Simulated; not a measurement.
Crystal: YIn3.

```
In Y
1.0
     4.60000    0.00000    0.00000
     0.00000    4.60000    0.00000
     0.00000    0.00000    4.60000
In Y
3 1
Direct
  0.50000 0.50000 0.00000
  0.50000 0.00000 0.50000
  0.00000 0.50000 0.50000
  0.00000 0.00000 0.00000
```

```yaml
Program: an electronic-structure code
Task: single point
Functional: PBE
Potentials_or_basis: built-in PAW
Cutoff: "420 eV (not typed: the program's choice for these potentials)"
k_mesh: 6 × 6 × 6
Occupations: fermi-dirac, width 0.05 eV
Spin: no spin polarisation
```

On this cell: pressure 2.0 GPa; largest force zero by symmetry; band gap on the k mesh none (metal or under the smearing width).

The same run follows on a disturbed copy (atoms moved at random, drawn with an rms of 0.05 Å):

```
In Y
1.0
     4.60000    0.00000    0.00000
     0.00000    4.60000    0.00000
     0.00000    0.00000    4.60000
In Y
3 1
Direct
  0.50255 0.49868 0.99896
  0.50030 0.99589 0.50382
  0.99561 0.50724 0.50490
  0.00124 0.00071 0.99202
```

**Question.** What does the disturbed cell give?

**Answer.** The energy (extrapolated to zero smearing) moves by +3.9 meV/atom; pressure 2.1 GPa; largest force 0.343 eV/Å; band gap on the k mesh none (metal or under the smearing width).

Forces on the atoms (eV/Å):
```
In  -0.068 -0.016  0.095
In  -0.031  0.109 -0.206
In   0.088 -0.162 -0.225
Y    0.011  0.069  0.336
```

Time and hardware: of two timed runs behind this (PBE single point; inputs of 4 atoms), the shorter needed 1.8 s of wall time and the longer 9.2 s, on 2 threads of Intel Xeon at 2.8 GHz (Skylake/Cascade Lake). Launch command: `dft run input.yaml --threads 2 --pin off --max-ram 5120MiB --backend cpu --events-out ev --progress --plain --runs-dir out`. The hosts were shared, so the times are rough. The program was a development build.
